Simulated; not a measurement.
**Calculated gradients around a point defect for MgS with Ca replacing Mg**

Defect: Ca replacing Mg, neutral cell, 54 atoms; a supercell of MgS (rock salt type, Fm-3m) built from a computed structure from the Materials Project (it need not be an observed phase), with the ions relaxed around the defect (PBE).

Space group Fm-3m (No. 225); a = 15.6264 Å.

| site | Wyckoff | site symmetry | x | y | z |
| --- | --- | --- | --- | --- | --- |
| Ca | 4a | m-3m | 0.0000 | 0.0000 | 0.0000 |
| Mg2 | 48h | m.m2 | 0.1674 | 0.1674 | 0.0000 |
| Mg5 | 32f | .3m | 0.3334 | 0.1666 | 0.1666 |
| Mg15 | 24e | 4m.m | 0.5000 | 0.5000 | 0.3345 |
| S28 | 32f | .3m | 0.1666 | 0.1666 | 0.1666 |
| S30 | 24e | 4m.m | 0.5000 | 0.5000 | 0.1730 |
| S32 | 48i | m.m2 | 0.5000 | 0.3333 | 0.3333 |
| S41 | 4b | m-3m | 0.5000 | 0.5000 | 0.5000 |

One atom of each set is listed; the run and its k-mesh use a cell of 54 atoms with edges of 11.05, 11.05, 11.05 Å.

Method: Kohn–Sham DFT, PBE, plane waves and PAW, scalar-relativistic, 420 eV cutoff, Γ-centred 2×2×2 k-points, Fermi–Dirac smearing 0.01 eV.

V_zz is the principal component of the electric field gradient with the largest magnitude, η = (V_xx − V_yy)/V_zz and C_Q = eQV_zz/h.

Moments used: Q(43Ca) = -40.80 mb; Q(33S) = -69.40 mb; Q(25Mg) = 199.4 mb.

Question: What gradients do the nuclei at and around the defect feel?

Answer: The run is not spin-polarised.

| site | atoms alike | distance (Å) | V_zz (10²¹ V/m²) | η | C_Q (MHz) |
| --- | --- | --- | --- | --- | --- |
| Ca | 1 | 0.00 | 0.00 | – | 0 |
| S30 | 6 | 2.70 | -2.28 | 0.00 | 3.83 |
| Mg2 | 12 | 3.70 | -0.059 | 0.94 | -0.286 |
| S28 | 8 | 4.51 | -0.030 | 0.00 | 0.050 |
| Mg15 | 6 | 5.23 | -0.40 | 0.00 | -1.92 |
| S32 | 12 | 5.82 | -0.57 | 0.25 | 0.952 |
| Mg5 | 8 | 6.38 | <0.005 | – | ≈0 |
| S41 | 1 | 7.81 | 0.00 | – | 0 |

In the pure host every site is cubic and has no gradient, so all of these come from the defect and its images; values under about 0.05 can also be noise of the relaxation.

The impurity has 6 S at 2.70 Å.

The defect repeats with the cell of 54 atoms, so it feels its images. S32, Mg5 and S41 lie about as near to a second image as to the first, so V_zz and η there (zeros too) aren't those beside a lone defect. The relaxation keeps the site symmetry m-3m of the start, so the impurity can't leave its site; a start off the site could end lower. Where η is near 1 the sign of V_zz means little.

The relaxation (4 steps) took 4 min of wall time (4 min of CPU time) and 1.9 GiB at its peak, on 1 thread of Arm Neoverse V1 (aarch64; 8 cores open to the job, memory cap 3.0 GiB, no GPU), a shared host with a load of 0.6 a core.
